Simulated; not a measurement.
# BaO (Fm-3m): notebook

Runs on BaO. Level: LDA. Tasks: single point, equation of state.

All numbers are computed with an electronic-structure code; they aren't measurements. Logs are shortened: lines on timing, memory, paths and dates and some standing lists are left out, and cuts for length are marked.

### 1 Starting point

The structure is cubic, space group Fm-3m (No. 225). The conventional cell has a = 5.500 Å, b = 5.500 Å, c = 5.500 Å, α = 90.00°, β = 90.00°, γ = 90.00°. Ba (site symmetry m-3m) has 6 O at 2.75 Å as nearest neighbours. O (site symmetry m-3m) has 6 Ba at 2.75 Å as nearest neighbours.

### 2 Single point, LDA, 19.55 Å³/atom (volume scaled by 0.94)

Input file input.yaml:

```yaml
crystal:
  lattice:
    - [0.0, 2.693861799, 2.693861799]
    - [2.693861799, 0.0, 2.693861799]
    - [2.693861799, 2.693861799, 0.0]
  atoms:
    - { symbol: Ba, position: [0.0, 0.0, 0.0] }
    - { symbol: O, position: [0.5, 0.5, 0.5] }
kpoints:
  mp_grid: { grid: [8, 8, 8] }
scf:
  occupations: { method: fermi_dirac, width: 0.05 }
hamiltonian:
  xc: lda
  pseudopotentials: { kind: all_electron, lapw: { basis_error: 0.001 } }
output:
  forces: true
  stress: true
  eigenvalues: true
```

Potentials or basis: all-electron LAPW, scalar-relativistic.

Run with:

```sh
dft run input.yaml --threads 1 --pin off --max-ram 3072MiB --backend cpu --events-out ev --progress --plain --runs-dir out
```

The program printed:

```text
Warning: RAYON_NUM_THREADS=1 ignored (pool sized by the plan → 1); use --threads N
LAPW: plane waves up to 7.370 Å⁻¹, error target 1.0e-3 eV per atom; small_component_spin mean_spin; O in spheres of 1.265 Å, 6 of its electrons in bands, Dirac shells []; Ba in spheres of 1.429 Å, 28 of its electrons in bands, Dirac shells [] (how accurate: hamiltonian.pseudopotentials.lapw.basis_error, Limitations)
Engine: dft, x86_64-unknown-linux-gnu
Pseudopotentials: kind: all_electron
Pseudopotential: Ba, LAPW, valence charge 28, lapw/all_electron/scalar/gaussian/Ba, Koelling and Harmon's equation, gaussian nucleus
Pseudopotential: O, LAPW, valence charge 6, lapw/all_electron/scalar/gaussian/O, Koelling and Harmon's equation, gaussian nucleus
Functional definition: SPW92
  exchange = slater_x
  correlation = pw_c
Crystal: 2 atoms, lattice volume = 39.098 Å³
Basis set: ecut = 206.95228071194413 eV, 259 PW (Γ), exchange–correlation at level 2
Bands: 21, of which v1, the nominal top of the filled ones, is band 17 counted from 1 (16 counted from 0)
Symmetry: 48 space group operations
Space group: Fm-3m (ITA 225), of the structure as read, at distance tolerance 3.4e-5 Å
k-points: 29 of 512
Non-local potential: Ba, projectors of the file, none
Non-local potential: O, projectors of the file, none
Initial density: superposition of atomic densities (chi_scale 0.1, normalization cell, long waves kept (reshape's long-wave potential 0.00 eV rms))
Initial wavefunctions: plane waves of lowest kinetic energy (no species holds an atomic orbital)
Functional: x = slater, c = lda
iter 1 solved again at ethr=8.73e-3 eV; its pass at ethr=1.00e-1 eV (dr2=2.97e0 eV) is discarded
SCF iter   1: F=—  HF=-223243.990112 eV  |F-HF|=—  |Δ(HF+E_count)|=         —  Δρ=6.70e-2  dr2=2.97e0  ethr=8.73e-3  ⟨swp⟩=2.0  Hψ=4166  notcnv=0
preconditioner: auto → none  [insulator: Δε(μ)=4.709 eV  Ē_g=16.859 eV  σ=0.050 eV  W_gap=1.00  n_scr=14 (ndim 8)  ℏωp=23.8 eV  f_vac=0.000  D(μ)=0.00/eV (n_scr^D=0)  ε∞_Penn≈3.0]
SCF iter   2: F=—  HF=-223243.625177 eV  |F-HF|=—  |Δ(HF+E_count)|=   3.65e-1  Δρ=5.13e-2  dr2=1.69e0  ethr=8.72e-3  ⟨swp⟩=3.1  Hψ=2145  notcnv=0
SCF iter   3: F=—  HF=-223241.588129 eV  |F-HF|=—  |Δ(HF+E_count)|=    2.04e0  Δρ=1.80e-2  dr2=2.15e-1  ethr=4.97e-3  ⟨swp⟩=3.1  Hψ=2160  notcnv=0
SCF iter   4: F=—  HF=-223241.662438 eV  |F-HF|=—  |Δ(HF+E_count)|=         —  Δρ=1.50e-2  dr2=1.49e-1  ethr=6.32e-4  ⟨swp⟩=3.1  Hψ=2204  notcnv=0
the basis was enlarged: its passes take 104.7 KiB over the memory plan, 1 of 1 planned eigensolver slots
SCF iter   5: F=—  HF=-223241.556746 eV  |F-HF|=—  |Δ(HF+E_count)|=   1.06e-1  Δρ=1.07e-2  dr2=7.96e-2  ethr=4.39e-4  ⟨swp⟩=2.2  Hψ=1986  notcnv=0
iter 6 solved again at ethr=3.67e-7 eV; its pass at ethr=2.34e-4 eV (dr2=1.25e-4 eV) is discarded
SCF iter   6: F=—  HF=-223241.514384 eV  |F-HF|=—  |Δ(HF+E_count)|=   4.24e-2  Δρ=4.18e-4  dr2=1.23e-4  ethr=3.67e-7  ⟨swp⟩=2.9  Hψ=3311  notcnv=0
SCF iter   7: F=—  HF=-223241.514268 eV  |F-HF|=—  |Δ(HF+E_count)|=   1.16e-4  Δρ=9.46e-5  dr2=5.75e-6  ethr=3.62e-7  ⟨swp⟩=2.3  Hψ=1954  notcnv=0
SCF iter   8: F=-223241.514263 eV  HF=-223241.514263 eV  |F-HF|=6.20e-8  |Δ(HF+E_count)|=   5.21e-6  Δρ=6.22e-6  dr2=2.11e-8  ethr=1.69e-8  ⟨swp⟩=3.0  Hψ=2005  notcnv=0
SCF 1 converged in 8 iterations: F = -223241.514263 eV  dr2 = 2.11e-8
SCF converged after 8 iterations
Free energy (F): -223241.514263 eV
Harris-Foulkes:  -223241.514263 eV  (|F-HF|=6.20e-8)
Internal energy: -223241.514262 eV  (E = F + TS)
E sigma→0 (E₀):  -223241.514262 eV
Fermi energy:    13.192510 eV
--- Per-component energies (eV) ---
  E_band       = -2039.987079
  E_kinetic    = 237669.157350
  E_xc         = -5444.967728
  E_electrostatic = -455465.703884  (all electrons and nuclei)
  E_smearing   = -0.000000  (= −TS)
  E_closure    = 0.000000  (closes the sum)
  E_atoms      = -223228.229496  (free atoms, spherical and without spin; not in F)
  Σ components = -223241.514263   (vs F -223241.514263, Δ=0.00e0)
  Basis errors (estimates in eV, not in F): energy 3.5e-4 per atom: plane waves 3.1e-4 (1.7e-4 summed), levels above the bands 4.1e-57, relativity 6.0e-9, radial functions 3.4e-5, core shells 1.8e-8; eigenvalues (radial functions only) 2.4e-5; not estimated: angular momenta, meshes, grids; target (lapw.basis_error) 1.0e-3; muffin-tin radii O 1.265 Å, Ba 1.429 Å
--- Forces (eV/Å), atoms counted from 1 ---
  atom   1  Ba     0.00000000    -0.00000000    -0.00000000
  atom   2  O      0.00000000    -0.00000000    -0.00000000
  max |Σ_I F_I| component: 1.28e-30 eV/Å
--- Stress (GPa, compression-positive) ---
        2.351212      -0.000000       0.000000
       -0.000000       2.351212      -0.000000
        0.000000      -0.000000       2.351212
  P = ⅓ Tr σ = 2.3512 GPa (23.512 kbar)
--- Band table (eV; the first three rows and the last of 29) ---
  k-point 0: bands = ["-221.9769", "-159.3634", "-159.3634", "-159.3634", "-68.5098", "-68.5098", "-68.5098", "-68.4983", "-68.4983", "-13.4164", "-2.5858", "2.3232", "2.3232", "2.3232", "11.6595", "11.6595", "11.6595", "16.0990", "16.9888", "16.9888", "16.9888"]
  k-point 1: bands = ["-221.9769", "-159.3634", "-159.3634", "-159.3634", "-68.5098", "-68.5098", "-68.5098", "-68.4983", "-68.4983", "-13.3649", "-2.7362", "2.2864", "2.3017", "2.3017", "11.3197", "11.4502", "11.4502", "16.6322", "16.8713", "17.2774", "17.2774"]
  k-point 2: bands = ["-221.9769", "-159.3634", "-159.3634", "-159.3634", "-68.5098", "-68.5098", "-68.5098", "-68.4983", "-68.4983", "-13.2361", "-3.0989", "2.2029", "2.2512", "2.2512", "10.6797", "11.0029", "11.0029", "16.5767", "18.0748", "18.0748", "18.4078"]
  k-point 28: bands = ["-221.9769", "-159.3634", "-159.3634", "-159.3634", "-68.5098", "-68.5098", "-68.5097", "-68.4983", "-68.4982", "-12.9364", "-3.1452", "0.9172", "0.9172", "2.2694", "10.6330", "12.0996", "12.0996", "16.7394", "16.7394", "19.6491", "21.8744"]
```

Run time: 4.7 s. Hardware: 1 thread of Intel Xeon Platinum 8375C at 2.90GHz (Ice Lake), shared host; peak memory 0.29 GiB.

What came out:

```yaml
Free_energy: -223241.5143 eV
Pressure: 2.4 GPa
Band_gap_on_the_k_mesh: 1.57 eV, direct
```

Caveat: spin-orbit coupling is left out, which moves the levels of the heavy elements.

### 3 Single point, LDA, 19.97 Å³/atom (volume scaled by 0.96)

Changes to input.yaml since step 2:

```diff
@@ -2,5 +2,5 @@
   lattice:
-    - [0.0, 2.693861799, 2.693861799]
-    - [2.693861799, 0.0, 2.693861799]
-    - [2.693861799, 2.693861799, 0.0]
+    - [0.0, 2.7128332818, 2.7128332818]
+    - [2.7128332818, 0.0, 2.7128332818]
+    - [2.7128332818, 2.7128332818, 0.0]
   atoms:
```

Potentials or basis: all-electron LAPW, scalar-relativistic.

Run with:

```sh
dft run input.yaml --threads 1 --pin off --max-ram 3072MiB --backend cpu --events-out ev --progress --plain --runs-dir out
```

Wall time 4.9 s (1 thread of Intel Xeon Platinum 8375C at 2.90GHz (Ice Lake), shared host); peak memory 0.3 GiB.

It converged, with:

| Quantity | Value |
| --- | --- |
| Free energy | -223241.5213 eV |
| Pressure | 0.4 GPa |
| Band gap on the k mesh | 1.66 eV, direct |

Caveat: spin-orbit coupling is left out, which moves the levels of the heavy elements.

### 4 Single point, LDA, 20.38 Å³/atom (volume scaled by 0.98)

Changes to input.yaml since step 3:

```diff
@@ -2,5 +2,5 @@
   lattice:
-    - [0.0, 2.7128332818, 2.7128332818]
-    - [2.7128332818, 0.0, 2.7128332818]
-    - [2.7128332818, 2.7128332818, 0.0]
+    - [0.0, 2.731543068, 2.731543068]
+    - [2.731543068, 0.0, 2.731543068]
+    - [2.731543068, 2.731543068, 0.0]
   atoms:
```

Run with:

```sh
dft run input.yaml --threads 1 --pin off --max-ram 3072MiB --backend cpu --events-out ev --progress --plain --runs-dir out
```

Run time: 5 s. Hardware: 1 thread of Intel Xeon Platinum 8375C at 2.90GHz (Ice Lake), shared host; peak memory 0.3 GiB.

Results (log left out):

```yaml
Free_energy: -223241.5189 eV
Pressure: -1.3 GPa
Band_gap_on_the_k_mesh: 1.75 eV, direct
```

Caveat: spin-orbit coupling is left out, which moves the levels of the heavy elements.

### 5 Single point, LDA, 20.80 Å³/atom

Changes to input.yaml since step 4:

```diff
@@ -2,5 +2,5 @@
   lattice:
-    - [0.0, 2.731543068, 2.731543068]
-    - [2.731543068, 0.0, 2.731543068]
-    - [2.731543068, 2.731543068, 0.0]
+    - [0.0, 2.75, 2.75]
+    - [2.75, 0.0, 2.75]
+    - [2.75, 2.75, 0.0]
   atoms:
```

Run with:

```sh
dft run input.yaml --threads 1 --pin off --max-ram 3072MiB --backend cpu --events-out ev --progress --plain --runs-dir out
```

It took 5.1 s on 1 thread of Intel Xeon Platinum 8375C at 2.90GHz (Ice Lake), shared host; peak memory 0.3 GiB.

The run converged. Its results:

```yaml
Free_energy: -223241.5080 eV
Pressure: -2.8 GPa
Band_gap_on_the_k_mesh: 1.83 eV, direct
```

Caveat: spin-orbit coupling is left out, which moves the levels of the heavy elements.

### 6 Single point, LDA, 21.21 Å³/atom (volume scaled by 1.02)

Changes to input.yaml since step 5:

```diff
@@ -2,5 +2,5 @@
   lattice:
-    - [0.0, 2.75, 2.75]
-    - [2.75, 0.0, 2.75]
-    - [2.75, 2.75, 0.0]
+    - [0.0, 2.7682124513, 2.7682124513]
+    - [2.7682124513, 0.0, 2.7682124513]
+    - [2.7682124513, 2.7682124513, 0.0]
   atoms:
```

Potentials or basis: all-electron LAPW, scalar-relativistic.

Run with:

```sh
dft run input.yaml --threads 1 --pin off --max-ram 3072MiB --backend cpu --events-out ev --progress --plain --runs-dir out
```

It took 4.8 s on 1 thread of Intel Xeon Platinum 8375C at 2.90GHz (Ice Lake), shared host; peak memory 0.3 GiB.

Results (log left out):

| Quantity | Value |
| --- | --- |
| Free energy | -223241.4896 eV |
| Pressure | -4.2 GPa |
| Band gap on the k mesh | 1.90 eV, direct |

Caveat: spin-orbit coupling is left out, which moves the levels of the heavy elements.

### 7 Single point, LDA, 21.63 Å³/atom (volume scaled by 1.04)

Changes to input.yaml since step 6:

```diff
@@ -2,5 +2,5 @@
   lattice:
-    - [0.0, 2.7682124513, 2.7682124513]
-    - [2.7682124513, 0.0, 2.7682124513]
-    - [2.7682124513, 2.7682124513, 0.0]
+    - [0.0, 2.7861883605, 2.7861883605]
+    - [2.7861883605, 0.0, 2.7861883605]
+    - [2.7861883605, 2.7861883605, 0.0]
   atoms:
```

Run with:

```sh
dft run input.yaml --threads 1 --pin off --max-ram 3072MiB --backend cpu --events-out ev --progress --plain --runs-dir out
```

Run time: 4.8 s. Hardware: 1 thread of Intel Xeon Platinum 8375C at 2.90GHz (Ice Lake), shared host; peak memory 0.28 GiB.

It converged, with:

| Quantity | Value |
| --- | --- |
| Free energy | -223241.4644 eV |
| Pressure | -5.4 GPa |
| Band gap on the k mesh | 1.96 eV, direct |

Caveat: spin-orbit coupling is left out, which moves the levels of the heavy elements.

### 8 Single point, LDA, 22.04 Å³/atom (volume scaled by 1.06)

Changes to input.yaml since step 7:

```diff
@@ -2,5 +2,5 @@
   lattice:
-    - [0.0, 2.7861883605, 2.7861883605]
-    - [2.7861883605, 0.0, 2.7861883605]
-    - [2.7861883605, 2.7861883605, 0.0]
+    - [0.0, 2.8039352617, 2.8039352617]
+    - [2.8039352617, 0.0, 2.8039352617]
+    - [2.8039352617, 2.8039352617, 0.0]
   atoms:
```

Run with:

```sh
dft run input.yaml --threads 1 --pin off --max-ram 3072MiB --backend cpu --events-out ev --progress --plain --runs-dir out
```

Run time: 5 s. Hardware: 1 thread of Intel Xeon Platinum 8375C at 2.90GHz (Ice Lake), shared host; peak memory 0.3 GiB.

It converged, with:

```
Free energy            : -223241.4333 eV
Pressure               : -6.5 GPa
Band gap on the k mesh : 2.03 eV, direct
```

Caveat: spin-orbit coupling is left out, which moves the levels of the heavy elements.

### 9 Equation of state, LDA

Potentials or basis: all-electron LAPW, scalar-relativistic.

This step only gathers the single runs of the series.

Results:

```
Equilibrium volume                      : 20.06 Å³/atom
Bulk modulus                            : 86 GPa
Pressure derivative of the bulk modulus : 4.6
```

Energy against volume, from the lowest point:
```tsv
volume (Å³/atom)	energy (meV/atom)
19.549	3.53
19.965	0.00
20.381	1.22
20.797	6.66
21.213	15.88
21.629	28.44
22.045	43.99
```

The run has no spin-orbit coupling, so splittings on Ba are missing. Zero-point motion and thermal expansion aren't in these numbers.
